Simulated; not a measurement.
## YSi under changes of volume

One of the cells (21.708 Å³/atom); the others are scaled copies at fixed shape and fractional positions:

```
Y Si
1.0
     2.14330   -5.28377    0.00000
     2.14330    5.28377    0.00000
     0.00000    0.00000    3.83365
Y Si
2 2
Direct
  0.85937 0.14063 0.25000
  0.14063 0.85937 0.75000
  0.57552 0.42448 0.25000
  0.42448 0.57552 0.75000
```

The cell is a database's computed one.

| Property | Result |
| --- | --- |
| Program | unnamed code |
| Functional | PBEsol |
| Potentials or basis | built-in PAW |
| Cutoff | 420 eV (not typed: the program's choice for these potentials) |
| k mesh | 7 × 7 × 7 |
| Occupations | fermi-dirac, width 0.05 eV |
| Spin | no spin polarisation |

```csv
volume (Å³/atom),energy over the lowest point (meV/atom),pressure (GPa),largest force (eV/Å)
20.405,6.08,3.3,0.081
20.839,0.19,1.1,0.063
21.273,0.00,-0.9,0.048
21.708,4.94,-2.7,0.069
22.142,14.50,-4.3,0.096
22.576,?,?,?
23.010,45.66,-7.1,0.142
```

Q: What does the run at 22.576 Å³/atom give?

A: Energy over the lowest point 28.21 meV/atom; pressure -5.8 GPa; largest force 0.120 eV/Å.

Worked out: A Birch-Murnaghan fit of order 3 (a polynomial in V^(-2/3)) to the other rows has its minimum at 21.07 Å³/atom with B0 = V·E''(V) = 96 GPa and B' = 4.1 at fixed shape and positions, which overstates the stiffness. It gives 28.21 meV/atom at 22.576 Å³/atom, against the run's 28.21, and -dE/dV = -5.8 GPa, against -5.8.

Energies are extrapolated to zero smearing.

Caveats: the PAW data sets come from PBE, with cores solved anew for the run's functional, which leaves a small shift of forces and pressure.

Run times: 7 timed runs behind this (PBEsol single point; inputs of 4 atoms) needed 2.4 to 3.5 s of wall time each (median 2.5 s), on 2 threads of Arm Neoverse V2. Launch command: `dft run input.yaml --threads 2 --pin off --max-ram 5632MiB --backend cpu --events-out ev --progress --plain --runs-dir out`. The hosts were shared with other jobs. The program was a development build.
